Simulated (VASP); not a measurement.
Input of a VASP 6.6.1 run:

The input POSCAR:

```
BaO
1.0
    0.0000000000      2.7500000000      2.7500000000
    2.7500000000      0.0000000000      2.7500000000
    2.7500000000      2.7500000000      0.0000000000
Ba O
1 1
Direct
    0.0000000000      0.0000000000      0.0000000000
    0.5000000000      0.5000000000      0.5000000000
```

INCAR.step1

```
ALGO = Normal
EDIFF = 1E-5
ENCUT = 520
GGA = PE
GGA_COMPAT = False
ISIF = 2
ISMEAR = 0
KPAR = 4
LASPH = True
LCHARG = False
LORBIT = 11
LREAL = False
LSORBIT = True
LWAVE = True
MAGMOM = 0 0 0 0 0 0
NBANDS = 28
NELM = 100
PREC = Accurate
SIGMA = 0.02
```

Contents of INCAR.step2:

```
ALGO = Normal
EDIFF = 1E-6
ENCUT = 520
GGA = PE
GGA_COMPAT = False
HFSCREEN = 0.2
ISIF = 2
ISMEAR = 0
ISTART = 1
KPAR = 4
LASPH = True
LCHARG = False
LHFCALC = True
LORBIT = 11
LREAL = False
LSORBIT = True
LWAVE = False
MAGMOM = 0 0 0 0 0 0
NBANDS = 28
NELM = 100
PREC = Accurate
PRECFOCK = Fast
SIGMA = 0.02
```

The input KPOINTS:

```
k-points
0
Gamma
  6 6 6
```

Potentials or basis: VASP PAW PBE potentials, release 64 (Ba_sv, O).

Launch:

```sh
$ cat potpaw_PBE.64/Ba_sv/POTCAR potpaw_PBE.64/O/POTCAR > POTCAR
$ cp INCAR.step1 INCAR
$ mpirun -np 4 vasp_ncl > vasp.out
$ cp INCAR.step2 INCAR
$ mpirun -np 4 vasp_ncl > vasp.out
```

(1) What does it give for the pressure?

Answers

(1) 3.1 GPa.

Caveat: the PAW data sets were made with another functional, which shifts forces and pressure a little.

Time and hardware: the HSE06 single point with spin-orbit coupling behind this (2 atoms in its input) took 18 min of wall time on 4 MPI ranks of Intel Xeon Platinum 8375C (Ice Lake). The host was shared, so the time is rough.
